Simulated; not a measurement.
# NaLaS2 (P4/mmm): a single-point run

The task is a single-point run on NaLaS2 (P4/mmm). The structure is shown as the input types it.

Computed with an electronic-structure code (DFT PBE, scalar-relativistic, plane waves, PAW, unless a step's input says otherwise).

### 1 The system as given

Symmetry: P4/mmm, No. 123, tetragonal system. Conventional cell: a = 4.202 Å, b = 4.202 Å, c = 5.656 Å, α = 90.00°, β = 90.00°, γ = 90.00°. Around La (site symmetry 4/mmm) lie 6 S at 2.83 to 2.97 Å. Na (site symmetry 4/mmm) has 6 S at 2.83 to 2.97 Å as nearest neighbours. S (site symmetry 4/mmm) is surrounded by 2 Na at 2.83 Å and 4 La at 2.97 Å. S (site symmetry 4/mmm) is surrounded by 2 La at 2.83 Å and 4 Na at 2.97 Å.

Coordinates:

```cif
data_structure
_symmetry_space_group_name_H-M 'P4/mmm'
_symmetry_Int_Tables_number 123
_cell_length_a 4.2020
_cell_length_b 4.2020
_cell_length_c 5.6556
_cell_angle_alpha 90.000
_cell_angle_beta 90.000
_cell_angle_gamma 90.000
_cell_volume 99.86
loop_
_atom_site_label
_atom_site_type_symbol
_atom_site_symmetry_multiplicity
_atom_site_Wyckoff_symbol
_atom_site_fract_x
_atom_site_fract_y
_atom_site_fract_z
_atom_site_occupancy
La1 La 1 d 0.50000 0.50000 0.50000 1
Na1 Na 1 a 0.00000 0.00000 0.00000 1
S1 S 1 b 0.00000 0.00000 0.50000 1
S2 S 1 c 0.50000 0.50000 0.00000 1
```

### 2 The calculation

Input file input.yaml:

```yaml
crystal:
  lattice:
    - [4.2019701537, 0.0, 0.0]
    - [0.0, 4.2019701537, 0.0]
    - [0.0, 0.0, 5.6556112069]
  atoms:
    - { symbol: La, position: [0.5, 0.5, 0.5] }
    - { symbol: Na, position: [0.0, 0.0, 0.0] }
    - { symbol: S, position: [0.0, 0.0, 0.5] }
    - { symbol: S, position: [0.5, 0.5, 0.0] }
basis:
  ecutwfc: 420
  ecutrho_ratio: 4
kpoints:
  mp_grid: { grid: [6, 6, 4] }
hamiltonian:
  xc: pbe
scf:
  occupations: { method: gaussian, width: 0.05 }
  mixing: { algorithm: anderson, beta: 0.95, ndim: 1, preconditioner: none }
  max_iter: 80
output:
  forces: true
  stress: true
```

Launch:

```console
$ dft run input.yaml --threads 4 --pin off --max-ram 6144MiB --backend cpu --events-out ev --progress --plain --runs-dir out
```

What happens when this is run?

The run converged and reported no error. Convergence says nothing about whether the input makes sense.

Look at the input: scf.mixing.algorithm is anderson; scf.mixing.beta is 0.95; scf.mixing.ndim is 1; scf.mixing.preconditioner is none. The risk: mixing too aggressive. Here it converged all the same; such a setting changes the road, not the converged state. Several mixing settings were changed at once, so this run can't tell how much each is to blame.

The test: delete scf.mixing.algorithm, scf.mixing.beta, scf.mixing.ndim and scf.mixing.preconditioner (the default then holds).

Time and hardware: of two timed runs behind this (inputs of 4 atoms), the shorter took 0.86 s of wall time and the longer 57 s, on 4 threads of Arm Neoverse V2. Among them: PBE single point, 0.86 s. The hosts were shared, and the program was a development build.
